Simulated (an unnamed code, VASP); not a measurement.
## GaP: VASP beside the unnamed code

```
Ga P
1.0
     0.00000    2.72525    2.72525
     2.72525    0.00000    2.72525
     2.72525    2.72525    0.00000
Ga P
1 1
Direct
  0.00000 0.00000 0.00000
  0.25000 0.25000 0.25000
```

Alike in both runs: functional r2SCAN; k mesh 7 × 7 × 7; no spin polarisation.

The unnamed code relaxed the structure, and its values are those at the end. VASP's run is a single point on that final structure, the one shown.

```csv
,VASP,unnamed code
version,VASP 6.6.1,unnamed code
potentials or method,"VASP PAW PBE potentials, release 64 (Ga_d, P)","plane waves, PAW"
plane-wave cutoff (eV),520,500
occupations,"methfessel-paxton of order 1, width 0.02 eV","cold, width 0.02 eV"
valence electrons in the cell,18,18
```

The unnamed code gave:

```
gap on the k mesh at the Fermi level (eV) : 1.84
pressure (GPa)                            : 0.0
```

Problem. Estimate VASP's values.

Solution. gap on the k mesh at the Fermi level (eV): 1.85; pressure (GPa): 0.0.

The unnamed code warned: «symmetry_narrowed_by_cell_relaxation».

Caveats: the PAW data sets were made with another functional, which shifts forces and pressure a little (VASP); an odd mesh through Γ misses points on the zone boundary, where band edges often lie. r2SCAN opens gaps a little over a GGA but as a rule still falls short of measured ones.
